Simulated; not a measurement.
## Epitaxial strain in Ga2Cu: moduli and critical thickness

Method: DFT r2SCAN, scalar-relativistic, plane waves, PAW. (500 eV cutoff, 18×18×10 k-mesh, Gaussian smearing of 0.10 eV, no spin polarisation)

Reference structure (relaxed):

```
Ga Cu
1.0
     2.82023    0.00000    0.00000
     0.00000    2.82023    0.00000
     0.00000    0.00000    5.73426
Ga Cu
2 1
Cartesian
  1.4101 1.4101 1.6217
  1.4101 1.4101 4.1126
  0.0000 0.0000 0.0000
```

The a-b plane is strained alike in both directions, as on a substrate, while c and the atoms relax within the symmetry that the strain leaves. Stress is positive in compression; energies are free energies at the smearing used, per atom. In a metal the modulus and the response of c depend on the k mesh and the smearing, and in simple metals such as Al they can be off by tens of per cent.

```
strain (%) c (Å)  σ in plane (GPa)  ΔE (meV/atom)
      -4.5  5.9070              8.86          33.60
      -3.0  5.8509              5.41          13.68
      -1.5  5.7970              2.36           2.79
      +0.0  5.7343             -0.14           0.00
      +1.5  5.6909             -2.52           4.03
      +3.0  5.6273             -4.10          13.49
      +4.5  5.5648             -5.46          27.47
```

Get the biaxial modulus twice, from the stresses and from the energies of the innermost pair.

From stress: M = −Δσ/Δε = (2.36 − (-2.52)) / 0.030 = 163 GPa. Two in-plane directions each store σε/2, so the energy density is Mε²: M = (mean ΔE)/(V ε²) = 3.41 meV / (15.203 Å³ × 0.015²) × 0.16022 GPa Å³/meV = 160 GPa. The two agree.

How well does Mε², with M from the stresses, predict the outermost points?

31.3 meV predicted against 33.6 computed at -4.5 %; 31.3 meV predicted against 27.5 computed at +4.5 %. Compression costs more than stretching, the usual sign of bonds that stiffen as they shorten.

How does c respond, and up to what thickness can a film with 1 % or 2 % misfit stay coherent on a thick substrate?

c answers with ε_c = −0.62 ε. In an isotropic solid that ratio is 2ν/(1 − ν), so ν = r/(2 + r) = 0.24. A film of thickness h stores Mε²h per area, 16.3 mJ/m² per nm at 1 %. The Matthews–Blakeslee balance for pure edge misfit dislocations, h = b/(8πf(1 + ν)) × (ln(h/b) + 1), with b taken as the in-plane vector a = 2.82 Å, solved by iteration, gives 3.1 nm at f = 1 % and 1.1 nm at 2 %. This is an isotropic estimate in which the moduli cancel; the real Burgers vector, glide system, anisotropy and slow kinetics can shift it by a factor of a few, mostly upward.

Wall times with 3 atoms in the input, where recorded: r2SCAN single point, 29 s on one thread of virtual AMD Turin (Zen 5); r2SCAN cell relaxation (6 runs), 3.1 to 4.1 min each on one thread of Arm Neoverse V2. Launch command: `dft run input.yaml --threads 1 --pin off --max-ram 2560MiB --backend cpu --events-out ev --progress --plain --runs-dir out`. This isn't a like-for-like benchmark. The hosts were shared, and the program was a development build.
